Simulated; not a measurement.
Single points with PBE, PAW, spin-restricted, at the geometries given.

**Question.** Which of them gave these results: no gap, pressure -9.2 GPa, largest force 0.00 eV/Å, largest positive Bader charge +1.15 e?
A.
O (420 eV, 18×18×18 mesh on the cell that ran, as a rule the primitive one, fermi-dirac 0.1 eV)
```
O
1.0
    -1.26716    1.26716    1.26716
     1.26716   -1.26716    1.26716
     1.26716    1.26716   -1.26716
O
1
Cartesian
  0.0000 0.0000 0.0000
```
B.
ReCl3 (420 eV, 6×6×6 mesh on the cell that ran, as a rule the primitive one, fermi-dirac 0.0725 eV)
```cif
data_structure
_symmetry_space_group_name_H-M 'Pm-3n'
_symmetry_Int_Tables_number 223
_cell_length_a 5.6495
_cell_length_b 5.6495
_cell_length_c 5.6495
_cell_angle_alpha 90.000
_cell_angle_beta 90.000
_cell_angle_gamma 90.000
_cell_volume 180.31
loop_
_atom_site_label
_atom_site_type_symbol
_atom_site_symmetry_multiplicity
_atom_site_Wyckoff_symbol
_atom_site_fract_x
_atom_site_fract_y
_atom_site_fract_z
_atom_site_occupancy
Re1 Re 2 a 0.00000 0.00000 0.00000 1
Cl1 Cl 6 c 0.25000 0.00000 0.50000 1
```
C.
TaAgO3 (420 eV, 7×7×7 mesh on the cell that ran, as a rule the primitive one, fermi-dirac 0.1 eV)
```
Ta O Ag
1.0
     5.48766    0.00000    0.00000
    -2.74383    4.75246    0.00000
     0.00000   -3.16830    4.53853
Ta O Ag
2 6 2
Direct
  0.00000 0.00000 0.00000
  0.50000 0.00000 0.50000
  0.81080 0.51170 0.75300
  0.24130 0.05210 0.75300
  0.70090 0.94220 0.75300
  0.74130 0.94220 0.25300
  0.20090 0.51170 0.25300
  0.31080 0.05210 0.25300
  0.24920 0.49840 0.74760
  0.74920 0.49840 0.24760
```

**Answer.** B. The others gave TaAgO3: gap 2.12 eV, 12.9 GPa; O: no gap, -5.8 GPa.

Origins: ReCl3, a known structure type with other elements, at an estimated volume; TaAgO3, a database entry at a rescaled volume; O, a known structure type with other elements, at an estimated volume. Caveats for one or more cells: many states at the Fermi level without spin polarisation, so a magnetic state may lie lower; correlation that this level lacks may open a gap in such a compound; an odd or shifted mesh can miss the band edges, so this level's true gap may be smaller; atoms or cell far from equilibrium.

Timing: 3 timed runs behind this took 4 s to 2.5 min of wall time each, on one thread (processor not recorded). The program was a development build.
